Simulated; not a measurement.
# GaAs (Imm2): convergence with smearing width

Aim: find how far smearing width must go before the results for GaAs settle, at PBEsol. This setting moves, with any that are tied to it; all else stays.

Everything below comes from runs of the program. Logs are shortened: lines on timing, memory, paths and dates and some standing lists are left out, and cuts for length are marked.

## (1) The crystal as given

It takes space group Imm2 (No. 44, orthorhombic). The conventional cell has a = 4.956 Å, b = 5.263 Å, c = 2.970 Å, α = 90.00°, β = 90.00°, γ = 90.00°. Around As (site symmetry mm2) lie 4 Ga at 2.67 to 2.69 Å and 2 As at 2.97 Å. Around Ga (site symmetry mm2) lie 4 As at 2.67 to 2.69 Å and 2 Ga at 2.97 Å.

Measurements of this composition are mostly on another form, of space group No. 216.

## (2) With smearing width 0.3 eV

The input, input.yaml:

```yaml
crystal:
  lattice:
    - [-2.47805, 2.631704, 1.484833]
    - [2.47805, -2.631704, 1.484833]
    - [2.47805, 2.631704, -1.484833]
  atoms:
    - { symbol: As, position: [0.952416, 0.952416, 0.0] }
    - { symbol: Ga, position: [0.602063, 0.102063, 0.5] }
hamiltonian:
  xc: pbesol
  pseudopotentials: { kind: paw }
kpoints:
  mp_grid: { grid: [9, 9, 9] }
scf:
  occupations: { method: fermi_dirac, width: 0.3 }
output:
  forces: true
  stress: true
  eigenvalues: true
```

Potentials or basis: built-in PAW.

Started as:

```console
$ dft run input.yaml --threads 2 --pin off --max-ram 5632MiB --backend cpu --events-out ev --progress --plain --runs-dir out
```

What it wrote:

```text
Warning: RAYON_NUM_THREADS=2 ignored (pool sized by the plan → 2); use --threads N
band count auto-derived: 19 (N_el = 28.0; filled up to band 14; 18 by the electrons, moments and atoms)
Engine: dft, aarch64-unknown-linux-gnu
Pseudopotentials: kind: paw
Pseudopotential: As, paw, valence charge 15, recommended cutoff 420 eV (normal), As.paw
Pseudopotential: Ga, paw, valence charge 13, recommended cutoff 420 eV (normal), Ga.paw
Functional definition: PBEsol
  exchange = pbesol_x
  correlation = pbesol_c
Crystal: 2 atoms, lattice volume = 38.733 Å³
Basis set: ecut = 420 eV, 777 PW (Γ), exchange–correlation on 54×54×54 points (8 copies of the dense FFT grid, shifted against one another)
Bands: 19, of which v1, the nominal top of the filled ones, is band 14 counted from 1 (13 counted from 0)
Symmetry: 4 space group operations
Space group: Imm2 (ITA 44), of the structure as read, at distance tolerance 3.4e-5 Å
k-points: 125 of 729 (time reversal used)
Non-local potential: As, projectors of the file, l = 0: 2, l = 1: 2, l = 2: 3, l = 3: 1
Non-local potential: Ga, projectors of the file, l = 0: 2, l = 1: 2, l = 2: 3, l = 3: 1
PAW form: soft (Blöchl's): semilocal exchange-correlation on the pseudo side does not see the compensation charge
PAW frozen core: As, regenerated for the run's functional, and the local potential with it (the file was generated under x = pbe(κ = 0.804, μ = 0.2195149727645171), c = pbe(β = 0.06672455060314922))
PAW frozen core: Ga, regenerated for the run's functional, and the local potential with it (the file was generated under x = pbe(κ = 0.804, μ = 0.2195149727645171), c = pbe(β = 0.06672455060314922))
PAW one-centre angular grid: As, 590 points (default); XC on 64 Gauss nodes
PAW one-centre angular grid: Ga, 590 points (default); XC on 64 Gauss nodes
Initial density: superposition of atomic densities (neutral atoms: chi_scale 0, normalization atom), corrected by the library's trained network
Initial wavefunctions: pseudopotential atomic-orbital guess
Functional: x = pbesol(κ = 0.804, μ = 0.12345679012345678), c = pbesol(β = 0.046)
SCF iter   1: F=—  HF=-8556.361194 eV  |F-HF|=—  |Δ(HF+E_count)|=         —  Δρ=3.39e-3  dr2=3.68e-3  ethr=1.77e-3  ⟨swp⟩=5.0  Hψ=10258  notcnv=0
preconditioner: auto → Kerker (q_TF=auto, 2.585 Å⁻¹)  [metal: Δε(μ)=0.053 eV  Ē_g=16.072 eV  σ=0.300 eV  W_gap=0.04  n_scr=16 (ndim 8)  ℏωp=25.3 eV  f_vac=0.000  D(μ)=0.73/eV (n_scr^D=4)]
SCF iter   2: F=—  HF=-8556.359600 eV  |F-HF|=—  |Δ(HF+E_count)|=   1.59e-3  Δρ=1.86e-3  dr2=1.32e-3  ethr=1.32e-5  ⟨swp⟩=2.3  Hψ=4749  notcnv=0
SCF iter   3: F=—  HF=-8556.359331 eV  |F-HF|=—  |Δ(HF+E_count)|=   2.69e-4  Δρ=7.94e-4  dr2=2.52e-4  ethr=4.71e-6  ⟨swp⟩=1.0  Hψ=2388  notcnv=0
SCF iter   4: F=—  HF=-8556.359262 eV  |F-HF|=—  |Δ(HF+E_count)|=   6.95e-5  Δρ=2.48e-4  dr2=1.33e-5  ethr=8.98e-7  ⟨swp⟩=2.0  Hψ=3502  notcnv=0
SCF iter   5: F=—  HF=-8556.359259 eV  |F-HF|=—  |Δ(HF+E_count)|=   3.17e-6  Δρ=9.06e-5  dr2=3.05e-6  ethr=4.76e-8  ⟨swp⟩=2.2  Hψ=4076  notcnv=0
SCF iter   6: F=—  HF=-8556.359258 eV  |F-HF|=—  |Δ(HF+E_count)|=   4.36e-7  Δρ=3.24e-5  dr2=4.79e-7  ethr=1.09e-8  ⟨swp⟩=2.0  Hψ=4138  notcnv=0
SCF iter   7: F=-8556.359258 eV  HF=-8556.359258 eV  |F-HF|=1.56e-8  |Δ(HF+E_count)|=   7.92e-8  Δρ=8.89e-6  dr2=3.77e-8  ethr=3.57e-10  ⟨swp⟩=5.1  Hψ=10489  notcnv=0
SCF 1 converged in 7 iterations: F = -8556.359258 eV  dr2 = 3.77e-8
SCF converged after 7 iterations
Free energy (F): -8556.359258 eV
Harris-Foulkes:  -8556.359258 eV  (|F-HF|=1.56e-8)
Internal energy: -8556.138461 eV  (E = F + TS)
E sigma→0 (E₀):  -8556.248860 eV
Entropy (-TS):   -0.220797 eV (-110.398 meV/atom)
Fermi energy:    10.432248 eV
--- Per-component energies (eV) ---
  E_band       = -256.669815
  E_kinetic    = 217.358502
  E_local      = -3348.531854  (includes V_loc(G=0)·N_el)
  E_nonlocal   = -243.857103
  E_hartree    = 1716.100819
  E_xc         = -147.174803
  E_vxc        = -137.148039  (∫ρ·V_xc dr)
  E_paw        = -3740.379785  (= ΣΔE_a)
  E_vpaw       = -176.701472  (= ΣTr[D̂ρ^β])
  E_aug_tail   = -0.000104  (compensation charges beyond the density's cutoff)
  E_ewald      = -3011.483541
  E_core_change = 1.829407  (= ΣΔE_core)
  E_smearing   = -0.220797  (= −TS)
  E_closure    = 0.000000  (closes the sum)
  Σ components = -8556.359258   (vs F -8556.359258, Δ=0.00e0)
--- Forces (eV/Å), atoms counted from 1 ---
  atom   1  As     0.00000000    -0.00000000    -0.02754290
  atom   2  Ga     0.00000000     0.00000000     0.02754477
  max |Σ_I F_I| component: 1.87e-6 eV/Å
--- Stress (GPa, compression-positive) ---
       -3.177741       0.000000      -0.000000
        0.000000      -3.482669      -0.000000
       -0.000000      -0.000000      -3.490664
  P = ⅓ Tr σ = -3.3837 GPa (-33.837 kbar)
--- Band table (eV; the first three rows and the last of 125) ---
  k-point 0: bands = ["-25.3172", "-25.2881", "-25.2729", "-25.2518", "-25.2492", "-4.5596", "-4.4164", "-4.4069", "-4.3730", "-4.3545", "-2.9679", "7.4095", "8.1642", "8.5231", "14.3822", "14.7403", "18.0563", "19.0297", "19.6710"]
  k-point 1: bands = ["-25.3172", "-25.2880", "-25.2729", "-25.2519", "-25.2490", "-4.5565", "-4.4137", "-4.4108", "-4.3729", "-4.3538", "-2.8544", "6.0574", "8.4884", "9.4374", "14.6361", "14.9713", "17.1728", "18.3583", "19.7006"]
  k-point 2: bands = ["-25.3172", "-25.2879", "-25.2728", "-25.2521", "-25.2484", "-4.5501", "-4.4209", "-4.4065", "-4.3733", "-4.3514", "-2.5243", "4.3765", "8.8716", "10.5391", "14.3302", "15.4991", "16.4288", "17.6056", "19.2792"]
  k-point 124: bands = ["-25.3172", "-25.2873", "-25.2721", "-25.2534", "-25.2456", "-4.5884", "-4.5412", "-4.3625", "-4.3573", "-4.3422", "-0.3186", "3.8736", "4.8529", "6.0215", "13.3269", "16.7127", "20.9030", "20.9907", "23.0532"]
```

It took 3.7 s on 2 threads of Arm Neoverse V2, shared host; peak memory 0.39 GiB.

What came out:

```
Free energy            : -8556.3593 eV
Pressure               : -3.4 GPa
Largest force          : 0.028 eV/Å
Band gap on the k mesh : none (metal or under the smearing width)
```

## (3) With smearing width 0.2 eV

Changes to input.yaml since step 2:

```diff
@@ -14,3 +14,3 @@
 scf:
-  occupations: { method: fermi_dirac, width: 0.3 }
+  occupations: { method: fermi_dirac, width: 0.2 }
 output:
```

Potentials or basis: built-in PAW.

Started as:

```console
$ dft run input.yaml --threads 2 --pin off --max-ram 5632MiB --backend cpu --events-out ev --progress --plain --runs-dir out
```

Run time: 3.7 s. Hardware: 2 threads of Arm Neoverse V2, shared host; peak memory 0.39 GiB.

What came out:

```
Free energy            : -8556.2988 eV
Pressure               : -3.7 GPa
Largest force          : 0.032 eV/Å
Band gap on the k mesh : none (metal or under the smearing width)
```

## (4) With smearing width 0.15 eV

Changes to input.yaml since step 3:

```diff
@@ -14,3 +14,3 @@
 scf:
-  occupations: { method: fermi_dirac, width: 0.2 }
+  occupations: { method: fermi_dirac, width: 0.15 }
 output:
```

Started as:

```console
$ dft run input.yaml --threads 2 --pin off --max-ram 5632MiB --backend cpu --events-out ev --progress --plain --runs-dir out
```

It took 3.5 s on 2 threads of Arm Neoverse V2, shared host; peak memory 0.39 GiB.

Results:

```yaml
Free_energy: -8556.2779 eV
Pressure: -3.9 GPa
Largest_force: 0.034 eV/Å
Band_gap_on_the_k_mesh: none (metal or under the smearing width)
```

## (5) With smearing width 0.1 eV

Changes to input.yaml since step 4:

```diff
@@ -14,3 +14,3 @@
 scf:
-  occupations: { method: fermi_dirac, width: 0.15 }
+  occupations: { method: fermi_dirac, width: 0.1 }
 output:
```

Started as:

```console
$ dft run input.yaml --threads 2 --pin off --max-ram 5632MiB --backend cpu --events-out ev --progress --plain --runs-dir out
```

It took 3.5 s on 2 threads of Arm Neoverse V2, shared host; peak memory 0.39 GiB.

What came out:

| Quantity | Value |
| --- | --- |
| Free energy | -8556.2632 eV |
| Pressure | -4.0 GPa |
| Largest force | 0.038 eV/Å |
| Band gap on the k mesh | none (metal or under the smearing width) |

## (6) With smearing width 0.05 eV

Changes to input.yaml since step 5:

```diff
@@ -14,3 +14,3 @@
 scf:
-  occupations: { method: fermi_dirac, width: 0.1 }
+  occupations: { method: fermi_dirac, width: 0.05 }
 output:
```

Potentials or basis: built-in PAW.

Started as:

```console
$ dft run input.yaml --threads 2 --pin off --max-ram 5632MiB --backend cpu --events-out ev --progress --plain --runs-dir out
```

It took 3.5 s on 2 threads of Arm Neoverse V2, shared host; peak memory 0.39 GiB.

The run converged. Its results:

* Free energy: -8556.2546 eV
* Pressure: -4.1 GPa
* Largest force: 0.043 eV/Å
* Band gap on the k mesh: none (metal or under the smearing width)

## (7) With smearing width 0.025 eV

Changes to input.yaml since step 6:

```diff
@@ -14,3 +14,3 @@
 scf:
-  occupations: { method: fermi_dirac, width: 0.05 }
+  occupations: { method: fermi_dirac, width: 0.025 }
 output:
```

Started as:

```console
$ dft run input.yaml --threads 2 --pin off --max-ram 5632MiB --backend cpu --events-out ev --progress --plain --runs-dir out
```

Wall time 3.5 s (2 threads of Arm Neoverse V2, shared host); peak memory 0.39 GiB.

It converged, with:

- Free energy: -8556.2527 eV
- Pressure: -4.1 GPa
- Largest force: 0.047 eV/Å
- Band gap on the k mesh: none (metal or under the smearing width)

## (8) With smearing width 0.01 eV

Changes to input.yaml since step 7:

```diff
@@ -14,3 +14,3 @@
 scf:
-  occupations: { method: fermi_dirac, width: 0.025 }
+  occupations: { method: fermi_dirac, width: 0.01 }
 output:
```

Started as:

```console
$ dft run input.yaml --threads 2 --pin off --max-ram 5632MiB --backend cpu --events-out ev --progress --plain --runs-dir out
```

It took 3.4 s on 2 threads of Arm Neoverse V2, shared host; peak memory 0.39 GiB.

The run converged. Its results:

| Item | Value |
| --- | --- |
| Free energy | -8556.2523 eV |
| Pressure | -4.2 GPa |
| Largest force | 0.049 eV/Å |
| Band gap on the k mesh | none (metal or under the smearing width) |

## (9) With smearing width 0.005 eV

Changes to input.yaml since step 8:

```diff
@@ -14,3 +14,3 @@
 scf:
-  occupations: { method: fermi_dirac, width: 0.01 }
+  occupations: { method: fermi_dirac, width: 0.005 }
 output:
```

Potentials or basis: built-in PAW.

Started as:

```console
$ dft run input.yaml --threads 2 --pin off --max-ram 5632MiB --backend cpu --events-out ev --progress --plain --runs-dir out
```

Wall time 3.4 s (2 threads of Arm Neoverse V2, shared host); peak memory 0.39 GiB.

It converged, with:

* Free energy: -8556.2522 eV
* Pressure: -4.2 GPa
* Largest force: 0.051 eV/Å
* Band gap on the k mesh: none (metal or under the smearing width)

## (10) The series at a glance

```csv
smearing width,"energy less the tightest run, at zero smearing (meV/atom)",pressure (GPa),largest force (eV/Å),SCF cycles,CPU time (s),peak memory (GiB)
0.3 eV,1.67,-3.38,0.028,7,7.3,0.39
0.2 eV,0.61,-3.73,0.032,7,7.2,0.39
0.15 eV,0.51,-3.87,0.034,7,6.8,0.39
0.1 eV,0.38,-3.99,0.038,7,6.8,0.39
0.05 eV,0.16,-4.09,0.043,7,6.8,0.39
0.025 eV,0.04,-4.13,0.047,7,6.8,0.39
0.01 eV,0.01,-4.15,0.049,6,6.7,0.39
0.005 eV,0.00,-4.17,0.051,6,6.6,0.39
```

Against the tightest run, the energy stays within 1 meV/atom from 0.2 eV on; the pressure stays within 0.1 GPa from 0.05 eV on; the largest force stays within 0.005 eV/Å from 0.025 eV on. Narrower smearing needs a denser k mesh, so at a fixed mesh the narrowest width isn't the most accurate. The tightest run that finished is the yardstick and may itself not be fully converged.

Caveats: the PAW data sets come from PBE, with cores solved anew for the run's functional, which leaves a small shift of forces and pressure.
